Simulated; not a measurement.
## Structures of Ti3O: which is lowest?

Plane-wave DFT with scalar-relativistic PAW potentials, cutoff 500 eV, Γ-centred meshes chosen by cell and gap, Gaussian smearing with energies taken to zero width. Every cell was relaxed (cell and atoms) in a run of its own, within the symmetry of its start. Functional: r2SCAN.

Relaxed structures (starts from databases or built by putting these elements on another compound's sites):
A. P312, 24 atoms in the computed cell, a = 5.131 Å, c = 14.222 Å; sites (symmetry × multiplicity) Ti 1 × 6 + 1 × 6 + 1 × 6, O 3.. × 2 + 3.. × 2 + 3.2 × 1 + 3.2 × 1; start: database
B. P-31c, 16 atoms in the computed cell, a = 5.133 Å, c = 9.470 Å; sites (symmetry × multiplicity) Ti 1 × 12, O 3.2 × 2 + 3.2 × 2; start: database
C. P6_3/mcm, 8 atoms in the computed cell, a = 5.129 Å, c = 4.854 Å; sites (symmetry × multiplicity) Ti m2m × 6, O -3.m × 2; start: database

Problem. Rank them by energy. Could pressure change the order?

Solution.
| structure | group | E − E(lowest) (meV/atom) | V (Å³/atom) | gap on mesh (eV) |
| --- | --- | --- | --- | --- |
| B | P-31c | 0.0 | 13.50 | 0.00 |
| A | P312 | 4.5 | 13.51 | 0.00 |
| C | P6_3/mcm | 111 | 13.82 | 0.00 |

B and A are level within the 5 meV/atom that separate runs leave open. The two lowest differ in volume by under 3 %, too little for a first-order estimate of what pressure does to that pair (other pairs aren't weighed here). Other structures may lie lower than all of these, and vibrations aren't counted.

Spin polarisation was left out, and a magnetic state may lie lower.

Run times: 3 timed runs behind this (r2SCAN cell relaxation; inputs of 8 to 24 atoms) took 3.9 to 15 min of wall time each, on 2 to 4 threads of various Arm Neoverse and Intel Xeon processors. Launch command of the longest: `dft run input.yaml --threads 4 --pin off --max-ram 10240MiB --backend cpu --events-out ev --progress --plain --runs-dir out`. The hosts were shared, and the program was a development build.
